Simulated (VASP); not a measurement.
Wanted: the native input for a VASP 6.6.1 run.

| Item | Value |
| --- | --- |
| Task | single point |
| Functional | PBE |
| Potentials or basis | VASP PAW PBE potentials, release 64 (B, P) |
| Cutoff | 520 eV |
| k mesh | 12 × 12 × 6 |
| Occupations | gaussian, width 0.05 eV |
| Spin | no spin polarisation |
| Dipole correction | no |
| Further INCAR settings | ALGO = Normal; EDIFF = 1e-06; NBANDS = 16 |

The structure of BP lies in POSCAR:

```
BP
1.0
    3.1883156361      0.0000000000      0.0000000000
   -1.5941578181      2.7611623362      0.0000000000
    0.0000000000      0.0000000000      5.2900735300
B P
2 2
Direct
    0.6666666667      0.3333333333      0.5004073400
    0.3333333333      0.6666666667      0.0004073400
    0.6666666667      0.3333333333      0.8745926600
    0.3333333333      0.6666666667      0.3745926600
```

Measurements of this composition are mostly on another form, of space group No. 216.

The input as run:

INCAR

```
SYSTEM = BP
ALGO = Normal
EDIFF = 1E-6
ENCUT = 520
GGA = PE
ISIF = 2
ISMEAR = 0
LASPH = .TRUE.
LCHARG = .TRUE.
LELF = .TRUE.
LREAL = .FALSE.
LVHAR = .TRUE.
LWAVE = .FALSE.
NBANDS = 16
NELM = 100
PREC = Accurate
SIGMA = 0.05
```

KPOINTS

```
k-points
0
G
  12 12 6
  0 0 0
```

Potentials or basis: VASP PAW PBE potentials, release 64 (B, P).

The run is started by

```bash
$ cat potpaw_PBE.64/B/POTCAR potpaw_PBE.64/P/POTCAR > POTCAR
$ mpirun -np 1 vasp_std > vasp.out
```

It gave:

The pressure is 1.4 GPa, the largest force is 0.004 eV/Å and the band gap on the k mesh is 1.02 eV, indirect (least direct gap 2.74 eV).

Wall time 67 s on 1 thread of AMD EPYC 7R43 64-Core Processor (Zen 3) (shared host), peak memory 0.15 GiB.
